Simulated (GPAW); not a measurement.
## CdO (Monteponite): relaxation of cell and atoms with PBE

CdO (Monteponite):

```
Cd O
1.0
     0.00000    2.34950    2.34950
     2.34950    0.00000    2.34950
     2.34950    2.34950    0.00000
Cd O
1 1
Direct
  0.00000 0.00000 0.00000
  0.50000 0.50000 0.50000
```

- Program: GPAW 26.7.0
- Task: relaxation of cell and atoms
- Functional: PBE
- Potentials or basis: GPAW PAW data sets (gpaw-data 1.2.1)
- Cutoff: 800 eV
- Basis: pw
- k mesh: 10 × 10 × 10
- Occupations: fermi-dirac, width 0.05 eV
- Spin: no spin polarisation
- Maxiter: 150
- Optimizer: FIRE
- Fmax: 0.01 eV/Å
- Max steps: 100
- Convergence: density=1e-05 forces=0.0001

| Item | Value |
| --- | --- |
| Relaxed volume | 13.51 Å³/atom |
| Relaxed cell | a = 3.368 Å, b = 3.368 Å, c = 3.368 Å, α = 60.00°, β = 60.00°, γ = 60.00° |
| Space group after relaxing (to 0.05 Å) | Fm-3m (No. 225) |
| Energy gained by relaxing | 9.1 meV/atom |
| Ionic steps | 12 |
| Pressure after relaxing | -0.1 GPa |
| Band gap on the k mesh | none (metal or under the smearing width) |

Step by step:
| step | energy change (eV) | largest force (eV/Å) | pressure (GPa) | volume (Å³) |
| --- | --- | --- | --- | --- |
| 1 | 0.0000 | 0.0000 | 5.55 | 25.94 |
| 2 | -0.0056 | 0.0000 | 4.53 | 26.11 |
| 3 | -0.0131 | 0.0000 | 2.76 | 26.44 |
| 4 | -0.0178 | 0.0000 | 0.64 | 26.86 |
| 5 | -0.0169 | 0.0000 | -1.43 | 27.30 |
| 6 | -0.0171 | 0.0000 | -1.37 | 27.29 |
| 7 | -0.0173 | 0.0000 | -1.26 | 27.27 |
| 8 | -0.0175 | 0.0000 | -1.10 | 27.23 |
| 9 | -0.0178 | 0.0000 | -0.90 | 27.19 |
| 10 | -0.0180 | 0.0000 | -0.66 | 27.13 |
| 11 | -0.0181 | 0.0000 | -0.40 | 27.07 |
| 12 | -0.0182 | 0.0000 | -0.11 | 27.01 |

Final structure:
```yaml
crystal:
  lattice:
    - [0.00000, 2.38149, 2.38149]
    - [2.38149, 0.00000, 2.38149]
    - [2.38149, 2.38149, 0.00000]
  atoms:
    - { symbol: Cd, position: [0.00000, 0.00000, 0.00000] }
    - { symbol: O, position: [0.50000, 0.50000, 0.50000] }
```

Levels at points of the mesh, in eV from the Fermi level:
```csv
k point,band 5,band 6,band 7,band 8,band 9,band 10,band 11,band 12,band 13,band 14
"(0.00, 0.00, 0.00)",-6.48,-6.48,-1.41,-1.41,-1.41,-0.67,14.39,16.56,16.56,16.56
"(0.50, 0.50, 0.00)",-6.11,-5.86,-4.24,-2.33,-2.33,3.55,8.16,10.93,12.76,12.76
"(0.50, 0.50, 0.50)",-6.24,-6.24,-3.86,-0.17,-0.17,4.21,6.86,11.47,11.47,17.16
```

It took 4.4 min on 1 thread of Arm Neoverse V1 (shared host), peak memory 0.28 GiB.

Caveat: the real-space grid changes only in steps as the cell moves; this crystal is a semiconductor, whose small gap the functional closes, so the metal is an error of the method. Zero-point motion and thermal expansion aren't in these numbers.
